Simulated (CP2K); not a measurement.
# CsH under changes of volume

One of the cells (32.401 Å³/atom); the others are scaled copies at fixed shape and fractional positions:

```xyz
2
Lattice="4.5085 0.0000 0.0000 2.2543 3.9045 0.0000 2.2543 1.3015 3.6812" Properties=species:S:1:pos:R:3 pbc="T T T"
Cs    0.0000    0.0000    0.0000
H     4.5085    2.6030    1.8406
```

- Program: CP2K 2026.2
- Functional: PBEsol
- Potentials or basis: POTENTIAL_UZH Cs GTH-PBE-q9, H GTH-PBE-q1; TZVP-MOLOPT-PBE-GTH basis
- Density cutoff: 7483 eV
- k mesh: 7 × 7 × 7
- Occupations: fermi-dirac, width 0.05 eV
- Spin: no spin polarisation

```tsv
volume (Å³/atom)	energy over the lowest point (meV/atom)	pressure (GPa)	gap on the mesh (eV)
30.457	?	?	?
31.105	0.00	0.1	2.33
31.753	0.18	-0.1	2.35
32.401	1.16	-0.3	2.37
33.049	2.87	-0.5	2.40
33.697	5.23	-0.7	2.41
34.345	8.19	-0.8	2.43
```

Problem. What does the run at 30.457 Å³/atom give?

Solution. Energy over the lowest point 0.71 meV/atom; pressure 0.3 GPa; gap on the mesh 2.30 eV.

Worked out: A Birch-Murnaghan fit of order 3 (a polynomial in V^(-2/3)) to the other rows has its minimum at 31.29 Å³/atom with B0 = V·E''(V) = 10.3 GPa and B' = 3.8. It gives 0.71 meV/atom at 30.457 Å³/atom, against the run's 0.71, and -dE/dV = 0.3 GPa, against 0.3. A straight line through the other rows of the gap, of slope 1.02 eV per unit of ln V (its deformation potential), extrapolates to 2.31 eV, against the run's 2.30.

Energies are extrapolated to zero smearing.

Caveats: the potentials were made for another functional, which shifts forces and pressure; spin-orbit coupling is left out, which moves the levels of the heavy elements; an odd mesh through Γ misses points on the zone boundary, where band edges often lie; the basis of atomic orbitals isn't converged, which shifts pressures, moduli and gaps.

Timing: 7 timed runs behind this (PBEsol single point; inputs of 2 atoms) needed 80 s to 1.8 min of wall time each (median 98 s), on one thread of AMD EPYC 7571. Launch command: `OMP_NUM_THREADS=1 cp2k.psmp -i csh_eos.inp -o csh_eos.out`. The hosts were shared with other jobs, which can slow a run.
